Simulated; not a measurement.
## Response of TaS2 to small distortions

```yaml
crystal:
  lattice:
    - [3.35000, 0.00000, 0.00000]
    - [-1.67500, 2.90119, 0.00000]
    - [0.00000, 0.00000, 5.86000]
  atoms:
    - { symbol: Ta, position: [0.00000, 0.00000, 0.00000] }
    - { symbol: S, position: [0.33333, 0.66667, 0.25000] }
    - { symbol: S, position: [0.66667, 0.33333, 0.75000] }
```

Atom numbers follow the list: Ta1, S2, S3.

The geometry is COD entry 1537360, unchecked; take it as a test cell. It differs from other determinations.

Spin polarisation is left out, and whether a magnetic state lies lower isn't shown here.

Spin–orbit coupling is left out, though it moves levels of the heavy atoms by tenths of an eV or more.

All numbers below come from DFT, PBE, all-electron PAW with datasets made for the crystal, scalar-relativistic.

Sampling and basis: a Γ-centred 9×9×5 k mesh, Fermi–Dirac smearing of 0.03 eV, cutoff 420 eV (chosen by the program for this cell), no spin polarisation.

The unchanged cell is at 9.13 GPa.

In a metal, stresses and small energies carry noise from the k mesh.

x, y and z are the Cartesian axes of the cell as listed; fractional coordinates follow a strain, and an engineering shear is twice the off-diagonal strain component.

(1) One change gave: energy change +5 meV/atom; stress change (xx, yy, zz, yz, xz, xy) 1.27, -1.02, 0.01, -2.32, -1.28, -0.44 GPa, compression positive; change of the force on S2 (-0.153, -0.273, 0.002) eV/Å. Which change was it?
A. equal xy, yz and zx engineering shear strains of -2 %
B. equal xy, yz and zx engineering shear strains of -3 %
C. equal xy, yz and zx engineering shear strains of +2 %
D. equal xy, yz and zx engineering shear strains of +1 %
E. equal xy, yz and zx engineering shear strains of -1 %
F. equal xy, yz and zx engineering shear strains of +3 %

## Answers

(1) C. For equal xy, yz and zx engineering shear strains of -3 %: energy change +12 meV/atom; stress change (xx, yy, zz, yz, xz, xy) -1.43, 1.94, 0.11, 3.75, 1.84, 0.89 GPa, compression positive; change of the force on S2 (0.219, 0.447, 0.015) eV/Å. For equal xy, yz and zx engineering shear strains of -1 %: energy change +1 meV/atom; stress change (xx, yy, zz, yz, xz, xy) -0.55, 0.61, -0.02, 1.18, 0.57, 0.17 GPa, compression positive; change of the force on S2 (0.067, 0.140, -0.002) eV/Å. For equal xy, yz and zx engineering shear strains of -2 %: energy change +5 meV/atom; stress change (xx, yy, zz, yz, xz, xy) -1.01, 1.24, 0.02, 2.43, 1.20, 0.51 GPa, compression positive; change of the force on S2 (0.142, 0.290, 0.003) eV/Å. For equal xy, yz and zx engineering shear strains of +1 %: energy change +1 meV/atom; stress change (xx, yy, zz, yz, xz, xy) 0.63, -0.56, -0.02, -1.15, -0.59, -0.15 GPa, compression positive; change of the force on S2 (-0.070, -0.136, -0.002) eV/Å. For equal xy, yz and zx engineering shear strains of +3 %: energy change +11 meV/atom; stress change (xx, yy, zz, yz, xz, xy) 1.98, -1.42, 0.07, -3.52, -2.01, -0.75 GPa, compression positive; change of the force on S2 (-0.240, -0.412, 0.010) eV/Å.

Cost: 7 timed runs behind this (inputs of 3 atoms) took 40 to 72 s of wall time each (median 69 s), on one thread of Arm Neoverse V1. Launch command: `dft run input.yaml --threads 1 --pin off --max-ram 6144MiB --backend cpu --events-out ev --progress --plain --runs-dir out`. The hosts were shared, so the times are rough. The program was a development build.
